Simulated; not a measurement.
SrCd: one input, then a changed one

The cell is COD entry 2310286, as deposited and not checked against the literature; nothing was relaxed. The listed cell was then made from it by scaling, straining or moving an atom.

First run: DFT, PBE, PAW with the program's default frozen-core files, scalar-relativistic.

Command: `dft run input.yaml --threads 1 --pin off --max-ram 2048MiB --backend cpu --events-out ev --progress --plain --runs-dir out` The run took 9.5 s on 1 thread of Arm Neoverse V1 (shared host), peak memory 0.42 GiB.

```yaml
crystal:
  lattice:
    - [4.003, -0.08006, -0.08006]
    - [-0.08006, 4.003, -0.08006]
    - [-0.08006, -0.08006, 4.003]
  atoms:
    - { symbol: Sr, position: [0.5, 0.5, 0.5] }
    - { symbol: Cd, position: [0.0, 0.0, 0.0] }
kpoints:
  mp_grid: { grid: [10, 10, 10] }
scf:
  occupations: { method: fermi_dirac, width: 0.08 }
hamiltonian:
  xc: pbe
  pseudopotentials: { kind: paw }
output:
  forces: true
  stress: true
  eigenvalues: true
  efg: { contact_densities: true }
```

Result: converged; pressure 1.58 GPa; no gap on the k mesh; 6 SCF iterations.

The input is then changed:

```diff
@@ -11,6 +11,7 @@
 scf:
   occupations: { method: fermi_dirac, width: 0.08 }
+  mixing: { algorithm: broyden, beta: 0.9 }
 hamiltonian:
-  xc: pbe
+  xc: r2scan
   pseudopotentials: { kind: paw }
 output:
```

Question: Predict the outcome of the changed run.

Answer: It converged; pressure 1.02 GPa; no gap on the k mesh; 7 SCF iterations.

The results part of its log:

```
SCF 1 converged in 7 iterations: F = -11823.968568 eV  dr2 = 1.64e-8
  greatest PAW one-centre occupation: 1.001 electrons in one spin orbital (limit 2), on the Cd atom at site 1 (counted from 0), in its partial waves of l = 0
SCF converged after 7 iterations
Stability not checked: this state was not tested for a lower state beside it, because the mixer in use, unlike msr1, does not test its closes by its own steps (another_mixer; see scf.mixing.algorithm and scf.lower_state_search)
Free energy (F): -11823.968568 eV
Harris-Foulkes:  -11823.968568 eV  (|F-HF|=2.38e-8)
Internal energy: -11823.942084 eV  (E = F + TS)
E sigma→0 (E₀):  -11823.955326 eV
Entropy (-TS):   -0.026483 eV (-13.242 meV/atom)
Fermi energy:    9.220904 eV
--- Per-component energies (eV) ---
  E_band       = -613.475337
  E_kinetic    = 750.410152
  E_local      = -4453.397077  (includes V_loc(G=0)·N_el)
  E_nonlocal   = 233.192693
  E_hartree    = 1926.023224
  E_xc         = -331.724435
  E_vxc        = -424.362667  (∫ρ·V_xc dr)
  E_paw        = -6819.188086  (= ΣΔE_a)
  E_vpaw       = -598.874442  (= ΣTr[D̂ρ^β])
  E_aug_tail   = 0.000005  (compensation charges beyond the density's cutoff)
  E_vtau       = 27.505385  (kinetic-family band-sum trace: ∫τ·v_τ [+ j·A + Jᵃ·Aᵃ] dr)
  E_ewald      = -3128.547753
  E_core_change = -0.710807  (= ΣΔE_core)
  E_smearing   = -0.026483  (= −TS)
  E_closure    = 0.000000  (closes the sum)
  Σ components = -11823.968568   (vs F -11823.968568, Δ=0.00e0)
--- Forces (eV/Å), atoms counted from 1 ---
  atom   1  Sr    -0.00000000    -0.00000000     0.00000000
  atom   2  Cd    -0.00000000     0.00000000    -0.00000000
  max |Σ_I F_I| component: 1.37e-29 eV/Å
--- Stress (GPa, compression-positive) ---
        1.015388       1.038006       1.038006
        1.038006       1.015388       1.038006
        1.038006       1.038006       1.015388
  P = ⅓ Tr σ = 1.0154 GPa (10.154 kbar)
--- PAW observables at the nuclei: V_zz in 10²¹ V/m², potentials from the cell's mean, atoms counted from 1 ---
  atom   1  Sr V_zz =    -0.040191   η = 0.0000   by run symmetry: allowed
            electrostatic potential = -5508.461119 V   contact ρ = 400768.844062 e/Å³
  atom   2  Cd V_zz =    +2.979340   η = 0.0000   by run symmetry: allowed
            electrostatic potential = -7705.154729 V   contact ρ = 1035304.825047 e/Å³
--- Band table (eV; the first three rows and the last of 116) ---
  k-point 0: bands = ["-96.4094", "-56.5548", "-56.5168", "-56.5168", "-27.9114", "-9.2554", "-9.2271", "-9.2271", "0.1400", "0.1400", "0.2551", "0.3307", "0.3307", "3.1258", "10.8572", "10.8572", "13.4464", "13.4464", "13.4533"]
  k-point 1: bands = ["-96.4094", "-56.5548", "-56.5169", "-56.5168", "-27.9103", "-9.2668", "-9.2368", "-9.2254", "0.1427", "0.1574", "0.2549", "0.3265", "0.3303", "3.2476", "10.6138", "10.8920", "13.0686", "13.1758", "13.2681"]
  k-point 2: bands = ["-96.4094", "-56.5549", "-56.5170", "-56.5168", "-27.9072", "-9.3194", "-9.2386", "-9.2210", "0.1498", "0.2022", "0.2545", "0.3156", "0.3299", "3.6051", "9.7822", "10.9865", "12.4823", "12.6997", "13.3780"]
  k-point 115: bands = ["-96.4094", "-56.5552", "-56.5173", "-56.5173", "-27.8762", "-9.4024", "-9.3974", "-9.3974", "0.1979", "0.2269", "0.2269", "0.4509", "0.4509", "8.2983", "8.2983", "8.5098", "8.5384", "14.0303", "14.0303"]
```
